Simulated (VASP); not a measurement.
# MnS (Fm-3m) in VASP: density of states with PBE

Aim: the density of states of MnS with PBE.

All numbers are computed with VASP 6.6.1; they aren't measurements. Logs are shortened: lines on timing, memory, paths and dates and some standing lists are left out, and cuts for length are marked.

**1. Starting point**

It takes space group Fm-3m (No. 225, cubic). Conventional cell: a = 4.692 Å, b = 4.692 Å, c = 4.692 Å, α = 90.00°, β = 90.00°, γ = 90.00°. Mn (site symmetry m-3m) is surrounded by 6 S at 2.35 Å. S (site symmetry m-3m) has 6 Mn at 2.35 Å as nearest neighbours.

**2. Density of states, PBE**

POSCAR reads:

```
MnS
1.0
    0.0000000000      2.3459927728      2.3459927728
    2.3459927728      0.0000000000      2.3459927728
    2.3459927728      2.3459927728      0.0000000000
Mn S
1 1
Direct
    0.0000000000      0.0000000000      0.0000000000
    0.5000000000      0.5000000000      0.5000000000
```

INCAR.step1 reads:

```
  PREC = Accurate
  ENCUT = 520
  EDIFF = 1E-7
  ISMEAR = 0
  SIGMA = 0.05
  LREAL = False
  LASPH = True
  NELM = 100
  ALGO = Normal
  ISIF = 2
  LWAVE = False
  LCHARG = True
  LMAXMIX = 4
  GGA = PE
  NBANDS = 16
```

KPOINTS.step1 reads:

```
regular mesh
0
Gamma
  12 12 12
```

INCAR.step2 reads:

```
  PREC = Accurate
  ENCUT = 520
  EDIFF = 1E-7
  ISMEAR = -5
  SIGMA = 0.05
  LREAL = False
  LASPH = True
  NELM = 100
  ALGO = Normal
  ISIF = 2
  LWAVE = False
  LCHARG = False
  LMAXMIX = 4
  GGA = PE
  LORBIT = 11
  NBANDS = 16
  NEDOS = 2001
  ICHARG = 11
```

KPOINTS.step2 reads:

```
regular mesh
0
Gamma
  18 18 18
```

Potentials or basis: VASP PAW PBE potentials, release 64 (Mn_pv, S).

Launch:

```
$ cat potpaw_PBE.64/Mn_pv/POTCAR potpaw_PBE.64/S/POTCAR > POTCAR
$ cp INCAR.step1 INCAR
$ cp KPOINTS.step1 KPOINTS
$ mpirun -np 1 vasp_std > vasp.out
$ cp INCAR.step2 INCAR
$ cp KPOINTS.step2 KPOINTS
$ mpirun -np 1 vasp_std > vasp.out
```

OUTCAR:

```text
PREC = Accurate
   ENCUT = 520
   EDIFF = 1E-7
   ISMEAR = -5
   LREAL = False
   LASPH = True
   NELM = 100
   ISIF = 2
   GGA = PE
   LORBIT = 11
   ICHARG = 11

 ion  position               nearest neighbor table
   1  0.000  0.000  0.000-   2 2.35   2 2.35   2 2.35   2 2.35   2 2.35   2 2.35
   2  0.500  0.500  0.500-   1 2.35   1 2.35   1 2.35   1 2.35   1 2.35   1 2.35

  LATTYP: Found a face centered cubic cell.
 ALAT       =     4.6919855456

  Lattice vectors:

 A1 = (   0.0000000000,   2.3459927728,   2.3459927728)
 A2 = (   2.3459927728,   0.0000000000,   2.3459927728)
 A3 = (   2.3459927728,   2.3459927728,   0.0000000000)

Analysis of symmetry for initial positions (statically):
=====================================================================
 Subroutine PRICEL returns:
 Original cell was already a primitive cell.

 Routine SETGRP: Setting up the symmetry group for a
 face centered cubic supercell.

 Subroutine GETGRP returns: Found 48 space group operations
 (whereof 48 operations were pure point group operations)
 out of a pool of 48 trial point group operations.

The static configuration has the point symmetry O_h .

Analysis of symmetry for dynamics (positions and initial velocities):
=====================================================================
 Subroutine PRICEL returns:
 Original cell was already a primitive cell.

 Routine SETGRP: Setting up the symmetry group for a
 face centered cubic supercell.

 Subroutine GETGRP returns: Found 48 space group operations
 (whereof 48 operations were pure point group operations)
 out of a pool of 48 trial point group operations.

The dynamic configuration has the point symmetry O_h .

 Subroutine INISYM returns: Found 48 space group operations
 (whereof 48 operations are pure point group operations),
 and found     1 'primitive' translations

----------------------------------------------------------------------------------------

                                     Primitive cell

  volume of cell :      25.8232

  direct lattice vectors                    reciprocal lattice vectors
     0.000000000  2.345992773  2.345992773    -0.213129386  0.213129386  0.213129386
     2.345992773  0.000000000  2.345992773     0.213129386 -0.213129386  0.213129386
     2.345992773  2.345992773  0.000000000     0.213129386  0.213129386 -0.213129386

  length of vectors
     3.317734797  3.317734797  3.317734797     0.369150926  0.369150926  0.369150926

  position of ions in fractional coordinates (direct lattice)
     0.000000000  0.000000000  0.000000000
     0.500000000  0.500000000  0.500000000

  ion indices of the primitive-cell ions
   primitive index   ion index
                 1           1
                 2           2

----------------------------------------------------------------------------------------

 KPOINTS: regular mesh

Automatic generation of k-mesh.
 Grid dimensions read from file:
 generate k-points for:   18   18   18

 Generating k-lattice:

  Cartesian coordinates                     Fractional coordinates (reciprocal lattice)
    -0.011840521  0.011840521  0.011840521     0.055555556  0.000000000  0.000000000
     0.011840521 -0.011840521  0.011840521     0.000000000  0.055555556  0.000000000
     0.011840521  0.011840521 -0.011840521     0.000000000  0.000000000  0.055555556

  Length of vectors
     0.020508385  0.020508385  0.020508385

  Shift w.r.t. Gamma in fractional coordinates (k-lattice)
     0.000000000  0.000000000  0.000000000

 TETIRR: Found    806 inequivalent tetrahedra from    34992

 Subroutine IBZKPT returns following result:
 ===========================================

 Found    195 irreducible k-points:

 Following reciprocal coordinates:
            Coordinates               Weight
  0.000000  0.000000  0.000000      1.000000
  0.055556  0.000000  0.000000      8.000000
  0.111111  0.000000  0.000000      8.000000
  0.166667  0.000000  0.000000      8.000000
  0.222222  0.000000  0.000000      8.000000
  0.277778  0.000000  0.000000      8.000000
[... 16 lines left out ...]
 -0.277778  0.055556  0.000000     24.000000
 -0.222222  0.055556  0.000000     24.000000
 [... further k-points ...]
   k-points           NKPTS =    195   k-points in BZ     NKDIM =    195   number of bands    NBANDS=     16
   number of dos      NEDOS =   2001   number of ions     NIONS =      2
   total plane-waves  NPLWV =  21952
   dimension x,y,z NGX =    28 NGY =   28 NGZ =   28
   dimension x,y,z NGXF=    56 NGYF=   56 NGZF=   56
   ions per type =               1   1
   NGX,Y,Z   is equivalent  to a cutoff of  14.03, 14.03, 14.03 a.u.
   NGXF,Y,Z  is equivalent  to a cutoff of  28.06, 28.06, 28.06 a.u.
 SYSTEM =  unknown system
   PREC   = accura    normal or accurate (medium, high low for compatibility)
   ISTART =      0    job   : 0-new  1-cont  2-samecut
   ICHARG =     11    charge: 1-file 2-atom 10-const
   ISPIN  =      1    spin polarized calculation?
   LNONCOLLINEAR =      F non collinear calculations
   LSORBIT =      F    spin-orbit coupling
   LASPH  =      T    aspherical Exc in radial PAW
   ENCUT  =  520.0 eV  38.22 Ry    6.18 a.u.   6.17  6.17  6.17*2*pi/ulx,y,z
   NELM   =    100;   NELMIN=  2; NELMDL=  0     # of ELM steps
   EDIFF  = 0.1E-06   stopping-criterion for ELM
   LREAL  =      F    real-space projection
   EDIFFG = 0.1E-05   stopping-criterion for IOM
   NSW    =      0    number of steps for IOM
   IBRION =     -1    ionic relax: 0-MD 1-quasi-New 2-CG
   NFREE  =      0    steps in history (QN), initial steepest desc. (CG)
   ISIF   =      2    stress and relaxation
   ISYM   =      2    0-nonsym 1-usesym 2-fastsym
   POTIM  = 0.5000    time-step for ionic-motion
   TEBEG  =    0.0;   TEEND  =   0.0 temperature during run
   PSTRESS=    0.0 pullay stress
   NELECT =      19.0000    total number of electrons
   NUPDOWN=      -1.0000    fix difference up-down
   EMIN   =  10.00;   EMAX   =-10.00  energy-range for DOS
   EFERMI =   0.00;   METHOD = LEGACY
   ISMEAR =    -5;   SIGMA  =   0.05  broadening in eV -4-tet -1-fermi 0-gaus
   EFERMI_NEDOS =   21; number of points for ismear=-14 and -15
   IALGO  =     38    algorithm
   IMIX   =      4    mixing-type and parameters
     AMIX     =   0.40;   BMIX     =  1.00
     AMIX_MAG =   1.60;   BMIX_MAG =  1.00
  volume/ion in A,a.u.               =      12.91        87.13
  Fermi-wavevector in a.u.,A,eV,Ry     =   1.477937  2.792897 29.719190  2.184299
  Thomas-Fermi vector in A             =   2.592280
   LORBIT       =     11    0 simple, 1 ext, 2 COOP (PROOUT), +10 PAW based schemes
   GGA     = PE    functional components
   LHFCALC =     F    Hartree Fock is set to
   AEXX    =    0.0000 exact exchange contribution
   IVDW    =     0    specifies the selected vdW correction
   LEPSILON=     F    determine dielectric tensor
   LRPA    =     F    only Hartree local field effects (RPA)
 non-spin polarized calculation
 Fermi weights with tetrahedron method with Bloechl corrections
  energy-cutoff  :      520.00
  volume of cell :       25.82
 maximum number of plane-waves:       725
 NGX is ok and might be reduce to    28

 number of electron      18.9999990 magnetization

 Free energy of the ion-electron system (eV)
  ---------------------------------------------------
  ext. energy  EPLUGINS =         0.00000000
  ---------------------------------------------------
  free energy    TOTEN  =       -12.81284889 eV

  energy without entropy =      -12.81284889  energy(sigma->0) =      -12.81284889

 E-fermi :  10.0220     XC(G=0): -12.3440

 val. band max:       10.0210827185   @ k =  -0.4444   0.3889   0.0556
 cond. band min:      10.0120924781   @ k =  -0.3333   0.5000   0.1667
 fundamental gap:     -0.0089902403
 Fermi energy:        10.0219969922

 k-point     1 :       0.0000    0.0000    0.0000
  band No.  band energies     occupation
      1     -37.9375      2.00000
      2     -37.9375      2.00000
      3     -37.9375      2.00000
      4      -6.4889      2.00000
      5       8.2471      2.00000
      6       8.2471      2.00000
[... 8 lines left out ...]
     15      20.4593      0.00000
     16      20.4593      0.00000

 k-point     2 :       0.0556    0.0000    0.0000
  band No.  band energies     occupation
      1     -37.9387      2.00000
      2     -37.9376      2.00000
      3     -37.9376      2.00000
      4      -6.4413      2.00000
      5       7.6326      2.00000
      6       7.7014      2.00000
[... 8 lines left out ...]
     15      20.4460      0.00000
     16      20.4460      0.00000

 k-point     3 :       0.1111    0.0000    0.0000
  band No.  band energies     occupation
      1     -37.9425      2.00000
      2     -37.9381      2.00000
      3     -37.9381      2.00000
      4      -6.3001      2.00000
      5       6.7845      2.00000
      6       7.1111      2.00000
[... 8 lines left out ...]
     15      20.3619      0.00000
     16      20.3619      0.00000

 k-point     4 :       0.1667    0.0000    0.0000
  band No.  band energies     occupation
      1     -37.9484      2.00000
      2     -37.9389      2.00000
      3     -37.9389      2.00000
      4      -6.0713      2.00000
      5       5.8181      2.00000
      6       6.5778      2.00000
[... 8 lines left out ...]
     15      20.0659      0.00000
     16      20.0659      0.00000
[... 324 lines left out ...]
 k-point    22 :      -0.3333    0.0556    0.0000
  band No.  band energies     occupation
      1     -37.9719      2.00000
      2     -37.9433      2.00000
      3     -37.9416      2.00000
      4      -4.8547      2.00000
      5       2.6973      2.00000
      6       5.2844      2.00000
[... 8 lines left out ...]
     15      17.8053      0.00000
     16      21.6627      0.00000

 k-point    23 :      -0.2778    0.0556    0.0000
  band No.  band energies     occupation
      1     -37.9654      2.00000
      2     -37.9425      2.00000
      3     -37.9406      2.00000
      4      -5.2420      2.00000
      5       3.5208      2.00000
      6       5.5380      2.00000
[... 8 lines left out ...]
     15      18.4327      0.00000
     16      20.6784      0.00000

 k-point    24 :      -0.2222    0.0556    0.0000
  band No.  band energies     occupation
      1     -37.9581      2.00000
      2     -37.9415      2.00000
      3     -37.9396      2.00000
      4      -5.6152      2.00000
      5       4.4407      2.00000
      6       5.8706      2.00000
[... 8 lines left out ...]
     15      19.1704      0.00000
     16      19.8147      0.00000

 [... further k-points ...]

------------------------ aborting loop because EDIFF is reached ----------------------------------------

  FORCE on cell =-STRESS in cart. coord.  units (eV):
  Direction    XX          YY          ZZ          XY          YZ          ZX
  --------------------------------------------------------------------------------------
  -------------------------------------------------------------------------------------
  Total        0.1463343      0.1463343      0.1463343      0.0000000      0.0000000      0.0000000
  in kB        9.0791818      9.0791818      9.0791818      0.0000000      0.0000000      0.0000000
  external PRESSURE =       9.0791818 kB  Pullay stress =       0.0000000 kB

 VOLUME and BASIS-vectors are now :
 -----------------------------------------------------------------------------
  energy-cutoff  :      520.00
  volume of cell :       25.82
      direct lattice vectors                 reciprocal lattice vectors
     0.000000000  2.345992773  2.345992773    -0.213129386  0.213129386  0.213129386
     2.345992773  0.000000000  2.345992773     0.213129386 -0.213129386  0.213129386
     2.345992773  2.345992773  0.000000000     0.213129386  0.213129386 -0.213129386

 POSITION                                       TOTAL-FORCE (eV/Angst)
 -----------------------------------------------------------------------------------
      0.00000      0.00000      0.00000        -0.000000      0.000000     -0.000000
      2.34599      2.34599      2.34599         0.000000     -0.000000      0.000000
 -----------------------------------------------------------------------------------
    total drift:                               -0.000000      0.000000      0.000000

  FREE ENERGIE OF THE ION-ELECTRON SYSTEM (eV)
  ---------------------------------------------------
  free  energy   TOTEN  =       -12.8128488880 eV

  energy  without entropy=      -12.8128488880  energy(sigma->0) =      -12.81284889

 total charge

# of ion       s       p       d       tot
------------------------------------------
    1        0.262   6.246   5.291  11.798
    2        1.315   2.406   0.000   3.721
--------------------------------------------------
tot          1.577   8.652   5.291  15.519
```

Run time: 41 s. Hardware: 1 thread of Intel Xeon 6975P-C (Granite Rapids), shared host; peak memory 0.21 GiB.

Results:

```yaml
Valence_electrons_inside_the_program's_atomic_spheres: Mn 11.80; S 3.72
```

States per cell in windows of 1 eV (zero at the Fermi level; states under -8 eV left out):
| from (eV) | total | Mn1_d | S2_p | Mn1_p | Mn1_s | S2_s | S2_d |
| --- | --- | --- | --- | --- | --- | --- | --- |
| -8.0 | 1.14 | 0.09 | 0.39 | 0.04 | 0.09 | 0.02 | 0.00 |
| -7.0 | 0.76 | 0.08 | 0.27 | 0.04 | 0.03 | 0.02 | 0.00 |
| -6.0 | 1.35 | 0.27 | 0.50 | 0.06 | 0.02 | 0.01 | 0.00 |
| -5.0 | 2.18 | 0.59 | 0.85 | 0.06 | 0.01 | 0.00 | 0.00 |
| -4.0 | 0.43 | 0.12 | 0.16 | 0.01 | 0.00 | 0.00 | 0.00 |
| -3.0 | 0.25 | 0.14 | 0.04 | 0.00 | 0.00 | 0.00 | 0.00 |
| -2.0 | 1.19 | 0.89 | 0.05 | 0.00 | 0.01 | 0.00 | 0.00 |
| -1.0 | 3.91 | 3.31 | 0.13 | 0.01 | 0.04 | 0.01 | 0.00 |
| 0.0 | 2.69 | 2.11 | 0.19 | 0.04 | 0.06 | 0.03 | 0.00 |
| 1.0 | 1.19 | 0.80 | 0.15 | 0.04 | 0.01 | 0.03 | 0.00 |
| 2.0 | 0.78 | 0.48 | 0.15 | 0.02 | 0.00 | 0.01 | 0.00 |
| 3.0 | 0.19 | 0.06 | 0.03 | 0.01 | 0.04 | 0.01 | 0.00 |
| 4.0 | 0.35 | 0.03 | 0.02 | 0.03 | 0.06 | 0.02 | 0.00 |
| 5.0 | 0.86 | 0.08 | 0.05 | 0.11 | 0.09 | 0.05 | 0.00 |
| 6.0 | 0.92 | 0.08 | 0.07 | 0.13 | 0.08 | 0.05 | 0.00 |
| 7.0 | 1.51 | 0.27 | 0.13 | 0.15 | 0.06 | 0.02 | 0.00 |

Caveat: the run has no spin polarisation; semilocal functionals often make such compounds metallic where correlation or magnetic order opens a gap, which also shifts bond lengths; tetrahedron occupations give inexact forces and stress in metals.
